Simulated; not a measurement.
Density of states of Al$_{2}$O$_{3}$ (R3m, a = 3.003 Å, b = 3.003 Å, c = 17.340 Å, α = 90.00°, β = 90.00°, γ = 120.00°), in states per eV and primitive cell, averaged over bins of 0.3 eV. All numbers below come from DFT r2SCAN, scalar-relativistic, plane waves, PAW.

Plane waves to 500 eV, a k mesh through Γ of 12×12×12 on the computed 5-atom cell and Gaussian smearing (0.02 eV); no spin polarisation.

The cell is relaxed at this level. The states (both spins) are summed by tetrahedra on a 18×18×18 mesh at the self-consistent density. Energies are bin centres; the table starts no lower than −8 eV and ends at 6 eV, or lower where the solved bands end.

The gap is 5.07 eV at this level, with the zero inside it.

```csv
E − E_F (eV),total,O 2p,Al 3p,O 2s,Al 3s
-7.90,3.02,2.40,0.34,0.06,0.21
-7.60,3.10,2.47,0.42,0.08,0.12
-7.30,2.90,2.36,0.35,0.07,0.10
-7.00,4.01,3.37,0.41,0.07,0.12
-6.70,2.97,2.58,0.22,0.06,0.08
-6.40,2.32,1.98,0.20,0.06,0.06
-6.10,1.54,1.30,0.15,0.04,0.03
-5.80,1.58,1.35,0.14,0.03,0.04
-5.50,2.29,2.00,0.20,0.03,0.04
-5.20,2.77,2.45,0.23,0.03,0.03
-4.90,2.60,2.33,0.20,0.03,0.02
-4.60,3.47,3.17,0.21,0.03,0.01
-4.30,2.69,2.47,0.14,0.03,0.02
-4.00,4.78,4.53,0.11,0.03,0.04
-3.70,4.70,4.52,0.08,0.01,0.02
-3.40,3.18,3.08,0.04,0.01,0.01
-3.10,1.73,1.68,0.02,0.01,0.01
-2.80,0.30,0.29,0.00,0.00,0.00
-2.50,0.03,0.03,0.00,0.00,0.00
-2.20,0.00,0.00,0.00,0.00,0.00
-1.90,0.00,0.00,0.00,0.00,0.00
-1.60,0.00,0.00,0.00,0.00,0.00
-1.30,0.00,0.00,0.00,0.00,0.00
-1.00,0.00,0.00,0.00,0.00,0.00
-0.70,0.00,0.00,0.00,0.00,0.00
-0.40,0.00,0.00,0.00,0.00,0.00
-0.10,0.00,0.00,0.00,0.00,0.00
0.20,0.00,0.00,0.00,0.00,0.00
0.50,0.00,0.00,0.00,0.00,0.00
0.80,0.00,0.00,0.00,0.00,0.00
1.10,0.00,0.00,0.00,0.00,0.00
1.40,0.00,0.00,0.00,0.00,0.00
1.70,0.00,0.00,0.00,0.00,0.00
2.00,0.00,0.00,0.00,0.00,0.00
2.30,0.00,0.00,0.00,0.00,0.00
2.60,0.01,0.00,0.00,0.00,0.01
2.90,0.05,0.00,0.01,0.02,0.02
3.20,0.08,0.01,0.01,0.03,0.03
3.50,0.12,0.01,0.03,0.04,0.04
3.80,0.18,0.02,0.05,0.05,0.05
4.10,0.26,0.03,0.08,0.07,0.06
4.40,0.33,0.05,0.12,0.09,0.05
4.70,0.43,0.06,0.18,0.10,0.05
5.00,0.90,0.12,0.43,0.17,0.08
5.30,1.86,0.25,0.93,0.25,0.12
5.60,1.24,0.19,0.63,0.15,0.09
```

The columns after the total are the Löwdin projections on the occupied valence shells of the potentials. The rest of the total lies in shells that are empty in the free atom, which aren't projected, and between the atoms.

This form isn't the usual stable structure of the compound.

Of two timed runs behind this, the shorter took 4.1 s of wall time and the longer 2.9 min, on one thread of Intel Xeon at 2.7 GHz (where recorded). Of these: r2SCAN single point, 2.9 min. Launch command of the longer: `dft run input.yaml --threads 1 --pin off --max-ram 2560MiB --backend cpu --events-out ev --progress --plain --runs-dir out`. Some hosts were shared, so the times are rough. The program was a development build.
